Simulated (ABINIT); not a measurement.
# TiMo (Cmmm) in ABINIT: reference runs

Reference runs on TiMo: the cell as given and a disturbed copy.

Everything below comes from runs of ABINIT 10.8.3 (patched build). Logs are shortened: lines on timing, memory, paths and dates and some standing lists are left out, and cuts for length are marked. The log counts tension as positive stress, the text compression.

### 1 Starting point

It takes space group Cmmm (No. 65, orthorhombic). Conventional cell: a = 3.187 Å, b = 4.721 Å, c = 4.251 Å, α = 90.00°, β = 90.00°, γ = 90.00°. Around Mo (site symmetry mmm) lie 4 Ti at 2.66 Å and 4 Mo at 2.85 Å. Around Ti (site symmetry mmm) lie 4 Mo at 2.66 Å and 4 Ti at 2.85 Å.

The cell comes from a database or a generator and needn't be the stable form of this composition.

### 2 Single point, PBE

run.abi reads:

```
# Pseudopotentials
pp_dirpath "./"
pseudos "Mo.GGA_PBE-JTH.xml, Ti.GGA_PBE-JTH.xml"

# Structure
acell 5.3819279683 5.3819279683 8.0326994735
rprim
     0.5595419815    -0.8288020095     0.0000000000
     0.5595419815     0.8288020095     0.0000000000
     0.0000000000     0.0000000000     1.0000000000
ntypat 2
znucl 42 22
natom 2
typat 1 2
xcart
     0.0000000000     0.0000000000     0.0000000000
     3.0114146399     0.0000000000     4.0163497367
chkprim 0
chksymtnons 0
tolsym 1.0e-6

# Plane-wave basis
ecut 15.0
pawecutdg 30.0
pawxcdev 0

# k points
kptopt 1
ngkpt 10 10 6
nshiftk 1
shiftk 0.0 0.0 0.0

# Exchange and correlation
ixc 11

# Bands and occupations
nband 17
occopt 3
tsmear 0.00183747

# SCF cycle
nstep 100
tolvrs 1.0e-9

# Output
iomode 3
prtwf 0
prteig 0
prtebands 0
enunit 2
prtden 1
prtvha 1
prtvclmb 1
prtpot 1
```

Potentials or basis: JTH PAW PBE v2.0.

Started as:

```
$ abinit run.abi > log 2>&1
```

run.abo:

```text
.Version 10.8.3 of ABINIT
 Symmetries : space group Cm m m (# 65); Bravais oC (1-face-center ortho.)
================================================================================
 Values of the parameters that define the memory need of the present run
     intxc =       0    ionmov =       0      iscf =      17    lmnmax =      18
     lnmax =       6     mgfft =      30  mpssoang =       3    mqgrid =    3001
     natom =       2  nloc_mem =       2    nspden =       1   nspinor =       1
    nsppol =       1      nsym =       8    n1xccc =       1    ntypat =       2
    occopt =       3   xclevel =       2
       mpw =         608          nfft =       12000          nkpt =         124
 PAW method is used; the additional fine FFT grid is defined by:
   mgfftf=        40    nfftf =     36000
================================================================================
================================================================================

--------------------------------------------------------------------------------
------------- Echo of variables that govern the present computation ------------
--------------------------------------------------------------------------------
 -outvars: echo values of preprocessed input variables --------
            acell      5.3819279683E+00  5.3819279683E+00  8.0326994735E+00 Bohr
              amu      9.59400000E+01  4.78800000E+01
          chkprim           0
      chksymtnons           0
             ecut      1.50000000E+01 Hartree
           enunit           2
                       outvar_i_n : Printing only first  50 k-points.
              ixc          11
                       outvar_i_n : Printing only first  50 k-points.
         kptrlatt       10    0    0      0   10    0      0    0    6
          kptrlen      4.81961968E+01
            natom           2
            nband          17
            ngfft          20      20      30
          ngfftdg          30      30      40
             nkpt         124
            nstep         100
             nsym           8
           ntypat           2
                       prtocc : prtvol=0, do not print more k-points.
           occopt           3
        pawecutdg      3.00000000E+01 Hartree
         pawxcdev           0
        prtebands           0
           prteig           0
           prtpot           1
         prtvclmb           1
           prtvha           1
            prtwf           0
            rprim      5.5954198150E-01 -8.2880200950E-01  0.0000000000E+00
                       5.5954198150E-01  8.2880200950E-01  0.0000000000E+00
                       0.0000000000E+00  0.0000000000E+00  1.0000000000E+00
          spgroup          65
           tolsym      1.00000000E-06
           tolvrs      1.00000000E-09
           tsmear      1.83747000E-03 Hartree
            typat      1  2
           useylm           1
                       outvars : Printing only first  50 k-points.
           xangst      0.0000000000E+00  0.0000000000E+00  0.0000000000E+00
                       1.5935719988E+00  0.0000000000E+00  2.1253607503E+00
[... 148 lines left out ...]
    1     -0.00000000000000    -0.00000000000000    -0.00000000000000
    2     -0.00000000000000    -0.00000000000000    -0.00000000000000
 frms,max,avg= 0.0000000E+00 0.0000000E+00   0.000E+00  0.000E+00  0.000E+00 e/A
 length scales=  5.381927968300  5.381927968300  8.032699473500 bohr
              =  2.847993629614  2.847993629614  4.250721500525 angstroms
 Fermi (or HOMO) energy (hartree) =   0.38524   Average Vxc (hartree)=  -0.44028
 Eigenvalues (hartree) for nkpt= 124  k points:
 kpt#   1, nband= 17, wtk=  0.00167, kpt=  0.0000  0.0000  0.0000 (reduced coord)
  -1.83193   -1.68514   -0.88703   -0.86889   -0.86298   -0.80490   -0.80441   -0.80313
   0.15385    0.24668    0.32242    0.36841    0.38521    0.42506    0.47282    0.47438
   0.48975
      occupation numbers for kpt#   1
   2.00000    2.00000    2.00000    2.00000    2.00000    2.00000    2.00000    2.00000
   2.00000    2.00000    2.00000    1.99979    1.00820    0.00000    0.00000    0.00000
   0.00000
 prteigrs : prtvol=0 or 1, do not print more k-points.

 Fermi (or HOMO) energy (eV) =  10.48281   Average Vxc (eV)= -11.98064
 Eigenvalues (   eV  ) for nkpt= 124  k points:
 kpt#   1, nband= 17, wtk=  0.00167, kpt=  0.0000  0.0000  0.0000 (reduced coord)
 -49.84926  -45.85491  -24.13740  -23.64373  -23.48299  -21.90242  -21.88907  -21.85431
   4.18636    6.71261    8.77356   10.02502   10.48199   11.56655   12.86616   12.90860
  13.32671
 prteigrs : prtvol=0 or 1, do not print more k-points.

--- !EnergyTerms
iteration_state     : {dtset: 1, }
comment             : Components of total free energy in Hartree
kinetic             :  1.74966650210032E+01
hartree             :  2.16357057707279E+01
xc                  : -7.10890273451878E+00
Ewald energy        : -1.02701816166893E+02
psp_core            :  6.40997056706420E+00
local_psp           : -7.15379884042024E+01
PAW spherical_terms :  8.30601925244699E+00
internal            : -1.27500346694372E+02
'-kT*entropy'       : -6.67621376385886E-04
total_energy        : -1.27501014315748E+02
total_energy_eV     : -3.46947934730017E+03
...

--- !EnergyTermsDC
iteration_state     : {dtset: 1, }
comment             : '"Double-counting" decomposition of free energy'
band_energy         : -1.40224481248813E+01
Ewald energy        : -1.02701816166893E+02
psp_core            :  6.40997056706420E+00
xc_dc               : -2.00812224097012E+01
PAW spherical_terms :  2.89516858121205E+00
internal            : -1.27500347553199E+02
'-kT*entropy'       : -6.67621376385886E-04
total_energy_dc     : -1.27501015174575E+02
total_energy_dc_eV  : -3.46947937067006E+03
...

--- !EnergyTermsWithPAWCore
iteration_state     : {dtset: 1, }
comment             : 'Components of total free energy, including PAW core contributions'
Total energy        : -4.90283606475819E+03
Total energy DC     : -4.90283606561702E+03
Total energy (eV)   : -1.33412965858861E+05
Total energy DC (eV): -1.33412965882231E+05
...

 Cartesian components of stress tensor (hartree/bohr^3)
  sigma(1 1)= -3.55132020E-06  sigma(3 2)=  0.00000000E+00
  sigma(2 2)=  4.76171410E-05  sigma(3 1)=  0.00000000E+00
  sigma(3 3)= -4.23881213E-05  sigma(2 1)=  0.00000000E+00

-Cartesian components of stress tensor (GPa)         [Pressure= -1.6453E-02 GPa]
- sigma(1 1)= -1.04483447E-01  sigma(3 2)=  0.00000000E+00
- sigma(2 2)=  1.40094466E+00  sigma(3 1)=  0.00000000E+00
- sigma(3 3)= -1.24710158E+00  sigma(2 1)=  0.00000000E+00

== END DATASET(S) ==============================================================
================================================================================

 -outvars: echo values of variables after computation  --------
            acell      5.3819279683E+00  5.3819279683E+00  8.0326994735E+00 Bohr
           etotal     -1.2750101517E+02
            fcart     -0.0000000000E+00 -0.0000000000E+00 -0.0000000000E+00
                      -0.0000000000E+00 -0.0000000000E+00 -0.0000000000E+00
            rprim      5.5954198150E-01 -8.2880200950E-01  0.0000000000E+00
                       5.5954198150E-01  8.2880200950E-01  0.0000000000E+00
                       0.0000000000E+00  0.0000000000E+00  1.0000000000E+00
           strten     -3.5513201978E-06  4.7617141013E-05 -4.2388121259E-05
                       0.0000000000E+00  0.0000000000E+00  0.0000000000E+00
           xangst      0.0000000000E+00  0.0000000000E+00  0.0000000000E+00
                       1.5935719988E+00  0.0000000000E+00  2.1253607503E+00
             xred      0.0000000000E+00  0.0000000000E+00  0.0000000000E+00
                       5.0000000000E-01  5.0000000000E-01  5.0000000000E-01
 Calculation completed.
```

Wall time 92 s (1 thread of Intel Xeon at 2.50GHz (Skylake/Cascade Lake), shared host); peak memory 0.14 GiB.

Results:

| Property | Result |
| --- | --- |
| Free energy | -3469.4794 eV |
| Pressure | 0.0 GPa |
| Band gap on the k mesh | none (metal or under the smearing width) |
| Valence electrons inside the program's atomic spheres | Mo 11.32; Ti 10.28 |

### 3 Single point, PBE (atoms moved at random, drawn with an rms of 0.05 Å)

Edit run.abi of step 2 so:

```diff
@@ -14,5 +14,5 @@
 typat 1 2
-xcart
-     0.0000000000     0.0000000000     0.0000000000
-     3.0114146399     0.0000000000     4.0163497367
+xred
+     0.0084200000     0.0048070000     0.0056310000
+     0.5007300000     0.4916300000     0.4988790000
 chkprim 0
@@ -38,3 +38,3 @@
 occopt 3
-tsmear 0.00183747
+tsmear 0.05 eV
```

Potentials or basis: JTH PAW PBE v2.0.

Started as:

```
$ abinit run.abi > log 2>&1
```

run.abo:

```text
.Version 10.8.3 of ABINIT
 Symmetries : space group P1 (#  1); Bravais aP (primitive triclinic)
================================================================================
 Values of the parameters that define the memory need of the present run
     intxc =       0    ionmov =       0      iscf =      17    lmnmax =      18
     lnmax =       6     mgfft =      30  mpssoang =       3    mqgrid =    3001
     natom =       2  nloc_mem =       2    nspden =       1   nspinor =       1
    nsppol =       1      nsym =       1    n1xccc =       1    ntypat =       2
    occopt =       3   xclevel =       2
       mpw =         608          nfft =       12000          nkpt =         304
 PAW method is used; the additional fine FFT grid is defined by:
   mgfftf=        40    nfftf =     36000
================================================================================
================================================================================

--------------------------------------------------------------------------------
[... 263 lines left out ...]
- sigma(2 2)=  1.31420320E+00  sigma(3 1)= -6.40624261E-02
- sigma(3 3)= -1.33643312E+00  sigma(2 1)=  1.93755923E-02

== END DATASET(S) ==============================================================
================================================================================

 -outvars: echo values of variables after computation  --------
            acell      5.3819279683E+00  5.3819279683E+00  8.0326994735E+00 Bohr
           etotal     -1.2750079502E+02
            fcart     -3.9934666616E-03 -7.8336428850E-04 -3.1742962471E-03
                       3.9934666616E-03  7.8336428850E-04  3.1742962471E-03
            rprim      5.5954198150E-01 -8.2880200950E-01  0.0000000000E+00
                       5.5954198150E-01  8.2880200950E-01  0.0000000000E+00
                       0.0000000000E+00  0.0000000000E+00  1.0000000000E+00
           strten     -5.1260955541E-06  4.4668858688E-05 -4.5424438545E-05
                      -4.1408186282E-07 -2.1774376071E-06  6.5856299604E-07
           xangst      2.1078176828E-02 -8.5282077327E-03  2.3935812769E-02
                       1.5813971087E+00 -2.1479847874E-02  2.1205956915E+00
             xred      8.4200000000E-03  4.8070000000E-03  5.6310000000E-03
                       5.0073000000E-01  4.9163000000E-01  4.9887900000E-01
 Calculation completed.
```

Run time: 3.6 min. Hardware: 1 thread of Intel Xeon at 2.50GHz (Skylake/Cascade Lake), shared host; peak memory 0.19 GiB.

What came out:

| Item | Value |
| --- | --- |
| Free energy | -3469.4734 eV |
| Pressure | 0.1 GPa |
| Largest force | 0.265 eV/Å |
| Band gap on the k mesh | none (metal or under the smearing width) |
| Valence electrons inside the program's atomic spheres | Mo 11.31; Ti 10.28 |

Forces on the atoms (eV/Å):
```
Mo  -0.205 -0.040 -0.163
Ti   0.205  0.040  0.163
```

Stress tensor (GPa, compression positive):
```
 0.15 -0.02  0.06
-0.02 -1.31  0.01
 0.06  0.01  1.34
```
